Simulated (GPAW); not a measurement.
Runs of GPAW 26.7.0 on In2Au. Symmetry: Fm-3m, No. 225, cubic system. Conventional cell: a = 6.502 Å, b = 6.502 Å, c = 6.502 Å, α = 90.00°, β = 90.00°, γ = 90.00°. Au (site symmetry m-3m) has 8 In at 2.82 Å as nearest neighbours. Around In (site symmetry -43m) lie 4 Au at 2.82 Å. 

```tsv
level	gap on the mesh (eV)	pressure (GPa)	relaxed volume (Å³/atom)
PBEsol+D3(BJ)+ATM	none	0.1	(a)
PBEsol+D3	none	0.0	(b)
PBEsol+D3(BJ)	none	0.0	22.31
PBEsol+D4	none	0.0	22.71
PBEsol	none	0.1	23.28
```

Alike in all rows: task relaxation of cell and atoms; potentials or basis PAW data sets generated in the run's folder for this functional, pw; no spin polarisation; cell relaxed; k mesh 7 × 7 × 7; cutoff (eV) 600; smearing fermi-dirac 0.05 eV.

Question: Estimate the missing entries.

Answer: (a) 22.41; (b) 22.58.

Caveats: with these Cu and Au data sets, volumes or pressures lay over 1.5 % or 2 GPa off other programs in two to four cells of ten; the real-space grid changes only in steps as the cell moves; pairwise dispersion overbinds metals, which lowers pressure and volume (some runs).

A k mesh can miss the band edges, and the runs leave out spin-orbit coupling on Au, In.

A gap of «none» marks a metal or a gap under the smearing width.

Time and hardware: 5 timed runs behind this (inputs of 3 atoms) took 1.7 to 3 min of wall time each (median 1.7 min), on one thread of Arm Neoverse V1. Among them: PBEsol+D3 cell relaxation, 1.7 min; PBEsol cell relaxation, 1.7 min; PBEsol+D3(BJ) cell relaxation, 2.2 min; PBEsol+D4 cell relaxation, 3 min. Each time covers all that its run computed. The hosts were shared, so the times are rough.
